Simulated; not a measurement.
Input of a run:

input.yaml

```yaml
crystal:
  lattice:
    - [5.1245, 0.0, 0.0]
    - [-2.56225, 4.4379471817, 0.0]
    - [0.0, 0.0, 4.1125]
  atoms:
    - { symbol: Mo, position: [0.6666666667, 0.3333333333, 0.75], spin: 0.75 }
    - { symbol: Mo, position: [0.3333333333, 0.6666666667, 0.25], spin: 0.75 }
    - { symbol: Co, position: [0.6745999999, 0.8372999999, 0.75], spin: 1.5 }
    - { symbol: Co, position: [0.8372999999, 0.1627000001, 0.25], spin: 1.5 }
    - { symbol: Co, position: [0.1627000001, 0.3254000001, 0.75], spin: 1.5 }
    - { symbol: Co, position: [0.3254000001, 0.1627000001, 0.25], spin: 1.5 }
    - { symbol: Co, position: [0.1627000001, 0.8372999999, 0.75], spin: 1.5 }
    - { symbol: Co, position: [0.8372999999, 0.6745999999, 0.25], spin: 1.5 }
hamiltonian:
  xc: pbesol
  pseudopotentials: { kind: paw }
magnetization:
  spin_polarized: true
  initial_magnetization: 10.5
  spin_locking: { lock_magnetization: hard }
kpoints:
  mp_grid: { grid: [5, 5, 6] }
scf:
  occupations: { method: fermi_dirac, width: 0.05 }
  lower_state_search: "off"
output:
  forces: true
  stress: true
  eigenvalues: true
  write_density: true
  write_potential: true
  elf: true
  volumetric_format: npy
```

Potentials or basis: built-in PAW.

Launch:

```console
$ dft run input.yaml --threads 4 --pin off --max-ram 11264MiB --backend cpu --events-out ev --progress --plain --runs-dir out
```

(1) Predict the pressure.

(2) Estimate the largest force.

Results:

(1) 1.9 GPa.

(2) 0.147 eV/Å.

Caveat: the total moment is fixed, so each spin has its own Fermi level; the PAW data sets come from PBE, with cores solved anew for the run's functional, which leaves a small shift of forces and pressure; the thresholds are loose for stress.

Cost: the PBEsol single point behind this (8 atoms in its input) took 11 s of wall time on 4 threads of Arm Neoverse V1, with a peak memory of 0.65 GiB. The host was shared, so the time is rough. The program was a development build.
